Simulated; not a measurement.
**TiCd: zone-centre modes under pressure**

TiCd, P4/nmm, a = 2.868 Å, c = 8.861 Å. The structure is a COD entry; whether it is the stable form wasn't checked. The program: PBEsol, PAW, 420 eV, Γ-centred 14×14×6 mesh on 4 atoms, Fermi-Dirac smearing 0.15 eV; no spin polarisation. Cell and atoms are relaxed at each pressure with the symmetry kept; optical modes at Γ by linear response, in cm⁻¹, matched by rank (the highest 3 distinct ones).

```
P (GPa) V (Å³/atom)     ω1     ω2     ω3
      0       18.218  154.5  177.0  266.9
      2       17.853  161.2  181.1  274.3
      6       17.237      ?      ?      ?
```

Task: Get each mode's Grüneisen parameter γ = −d ln ω/d ln V from the other rows and predict the missing frequencies.

Result: ln(V/V0) = 0.0000, -0.0202, -0.0554; a line through ln(ω/ω0) of the 2 known rows gives ω1: γ = 2.102, predicted 173.6, computed 173.1; ω2: γ = 1.134, predicted 188.5, computed 188.1; ω3: γ = 1.354, predicted 287.7, computed 288.1. The worst miss is 0.3 %, or 3 % of the shift under pressure, so a constant γ serves at that level. In a metal these frequencies hang on the mesh and smearing.

Run times: 3 timed runs behind this (PBEsol phonon) took 5 to 6.7 min of wall time each, on one thread of Arm Neoverse V1 or Arm Neoverse V2. Launch command: `dft run input.yaml --threads 1 --pin off --max-ram 3072MiB --backend cpu --events-out ev --progress --plain --runs-dir out`. The hosts were shared with other jobs. The program was a development build.
